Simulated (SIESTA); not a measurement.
**Mn3Si in SIESTA: the effect of fixed moment**

The system is Mn3Si.

```xyz
4
Lattice="0.0000 2.8610 2.8610 2.8610 0.0000 2.8610 2.8610 2.8610 0.0000" Properties=species:S:1:pos:R:3 pbc="T T T"
Mn    4.2915    4.2915    4.2915
Mn    1.4305    1.4305    1.4305
Mn    2.8610    2.8610    2.8610
Si    0.0000    0.0000    0.0000
```

Alike in all runs:

| Quantity | Value |
| --- | --- |
| Program | SIESTA 5.4.2 |
| Task | single point |
| Functional | PBE |
| Potentials or basis | PseudoDojo 0.4 standard (PBE files) |
| Basis | DZP (energy shift 0.003 Ry; two zetas on semicore shells) |
| Grid cutoff | 800 Ry |
| Energy shift | 0.003 Ry |
| k mesh | 6 × 6 × 6 |
| Occupations | fermi-dirac, width 0.05 eV |
| Spin | collinear spin, ferromagnetic start |
| Starting moments | [4.0, 4.0, 4.0, 0.0] μB |

| fixed moment | energy over the lowest run (meV/atom) | pressure (GPa) |
| --- | --- | --- |
| 3 | 0.0 | -11.3 |
| 6 | 136.8 | 0.8 |
| 9 | ? | ? |
| 12 | 1015.3 | 51.1 |
| 15 | 2678.7 | 97.6 |

What does the run with fixed moment 9 give?

Energy over the lowest run 371.4 meV/atom; pressure 20.8 GPa.

Worked out: A parabola through the other rows of the energy over the lowest run, of slope 208 meV/atom per unit of fixed moment there, gives 321.6 meV/atom, against the run's 371.4. A parabola through the other rows of the pressure, of slope 8.94 GPa per unit of fixed moment there, gives 20.2 GPa, against the run's 20.8.

Caveats: short orbitals over semicore shells can move pressures by several GPa; the basis of atomic orbitals isn't converged, which shifts pressures, moduli and gaps; the total moment is fixed, so each spin has its own Fermi level; the moment is held away from its start (some runs); the pressure on the cell as given is tens of GPa (some runs).

Time and hardware: 5 timed runs behind this (PBE single point; inputs of 4 atoms) needed 2.4 to 3.2 min of wall time each (median 2.7 min), on one thread of Intel Xeon 6975P-C (Granite Rapids). Launch command of the longest: `siesta < Mn3Si.fdf > Mn3Si.out 2>&1`. The hosts were shared with other jobs.
